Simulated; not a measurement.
Runs of the program on GaSb. Symmetry: I-4m2, No. 119, tetragonal system. The conventional cell has a = 5.507 Å, b = 5.507 Å, c = 3.181 Å, α = 90.00°, β = 90.00°, γ = 90.00°. Sb (site symmetry -4m2) is surrounded by 4 Ga at 2.87 Å and 2 Sb at 3.18 Å. Ga (site symmetry -4m2) has 4 Sb at 2.87 Å and 2 Ga at 3.18 Å as nearest neighbours. Measurements of this composition are mostly on another form, of space group No. 216.

```tsv
task	level	potentials or basis	spin	cell	k mesh	cutoff (eV)	pressure (GPa)	relaxed volume (Å³/atom)
relaxation of cell and atoms	PBEsol	all-electron LAPW, scalar-relativistic	off	relaxed	10 × 10 × 10	-	0.0	(b)
relaxation of cell and atoms	PBEsol	all-electron LAPW, scalar-relativistic	off	relaxed to 20 GPa	10 × 10 × 10	-	20.0	-
relaxation of cell and atoms	PBEsol	all-electron LAPW, scalar-relativistic	off	relaxed	7 × 7 × 7	-	0.0	22.79
relaxation of cell and atoms	PBEsol	all-electron LAPW, relativistic spinors	SOC, no magnetisation	relaxed	7 × 7 × 7	-	0.0	(a)
relaxation of cell and atoms	BLYP	all-electron LAPW, scalar-relativistic	off	relaxed	10 × 10 × 10	-	0.0	26.87
relaxation of cell and atoms	PBEsol	all-electron LAPW, scalar-relativistic	off	relaxed to 5 GPa	10 × 10 × 10	-	5.0	-
relaxation of cell and atoms	PBEsol	all-electron LAPW, scalar-relativistic	off	relaxed to 30 GPa	10 × 10 × 10	-	30.0	-
band structure	PBEsol	all-electron LAPW, relativistic spinors	SOC, no magnetisation	as given	7 × 7 × 7	228	-2.8	-
relaxation of cell and atoms	revPBE	all-electron LAPW, scalar-relativistic	off	relaxed	10 × 10 × 10	-	0.0	24.69
relaxation of cell and atoms	PBEsol	all-electron LAPW, scalar-relativistic	off	relaxed to 2 GPa	10 × 10 × 10	-	2.0	-
band structure	PBEsol	all-electron LAPW, scalar-relativistic	off	as given	7 × 7 × 7	228	-2.9	-
```

Alike in all rows: smearing fermi-dirac 0.05 eV; basis error allowed 0.001 eV/atom.

Problem. Fill in the values left out.

Solution. (a) 22.81; (b) 22.86.

Caveats: the k mesh is thin for a metal, which can move the energy by tens of meV per atom (some runs); the volume moved by over 15 % (some runs).

Runs at the PBE level aren't shown here.

Wall time of the runs with 2 atoms in the input: PBEsol band structure, 22 s; revPBE cell relaxation, 2.2 min; PBEsol band structure with spin-orbit coupling, 2.2 min; PBEsol cell relaxation (6 runs), 54 s to 2.9 min each; BLYP cell relaxation, 2.8 min; PBEsol cell relaxation with spin-orbit coupling, 4.7 min. They ran on one thread of Arm Neoverse V1. Launch command: `dft run input.yaml --threads 1 --pin off --max-ram 3072MiB --backend cpu --events-out ev --progress --plain --runs-dir out`. The times give a sense of scale, and aren't a controlled comparison. The hosts were shared, so the times are rough. The program was a development build.
